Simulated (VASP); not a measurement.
Fe3RhN:

```xyz
5
Lattice="3.8394 0.0000 0.0000 0.0000 3.8394 0.0000 0.0000 0.0000 3.8394" Properties=species:S:1:pos:R:3 pbc="T T T"
Rh    0.0000    0.0000    0.0000
Fe    1.9197    0.0000    1.9197
Fe    1.9197    1.9197    0.0000
Fe    0.0000    1.9197    1.9197
N     1.9197    1.9197    1.9197
```

The cell comes from a database or a generator and needn't be the stable form of this composition.

```yaml
Program: VASP 6.6.1
Task: single point
Functional: PBE
Potentials_or_basis: VASP PAW PBE potentials, release 64 (Rh_pv, Fe, N)
Cutoff: 520 eV
k_mesh: 7 × 7 × 7
Occupations: fermi-dirac, width 0.05 eV
Spin: collinear spin, ferromagnetic start
Starting_moments: "[0.6, 3.0, 3.0, 3.0, 0.0] μB"
```

On this cell: pressure 0.1 GPa; largest force zero by symmetry; net moment 8.67 μB per cell; site moments Rh +0.95; Fe +2.57; N +0.02 μB; band gap on the k mesh none (metal or under the smearing width).

The same run follows on a disturbed copy (atoms moved at random, drawn with an rms of 0.05 Å):

```
CELL_PARAMETERS angstrom
3.83944 0.00000 0.00000
0.00000 3.83944 0.00000
0.00000 0.00000 3.83944
ATOMIC_POSITIONS crystal
Rh 0.01016 0.99373 0.00097
Fe 0.49995 0.01075 0.50745
Fe 0.50124 0.48956 0.00120
Fe 0.99480 0.49184 0.49456
N 0.50500 0.49554 0.50231
```

What does the disturbed cell give?

The energy (extrapolated to zero smearing) moves by +14.1 meV/atom; pressure 0.6 GPa; largest force 1.479 eV/Å; net moment 8.63 μB per cell; site moments Rh +0.95; Fe +2.55, +2.56; N +0.02 μB; band gap on the k mesh none (metal or under the smearing width).

Forces on the atoms (eV/Å):
```
Rh  -0.231  0.002  0.005
Fe   0.019 -1.475 -0.094
Fe   0.001  0.317  0.057
Fe   0.793  0.279  0.102
N   -0.582  0.877 -0.071
```

Stress tensor (GPa, compression positive):
```
 0.55  0.10 -0.12
 0.10  0.93 -0.04
-0.12 -0.04  0.32
```

Caveats: only a ferromagnetic start was run, and an antiferromagnetic order may lie lower in energy.

Cost: of two timed runs behind this (PBE single point; inputs of 5 atoms), the shorter took 2.4 min of wall time and the longer 18 min, on one MPI rank of Intel Xeon Platinum 8488C (Sapphire Rapids). Launch command: `mpirun -np 1 vasp_std > vasp.out`. The hosts were shared with other jobs, which can slow a run.
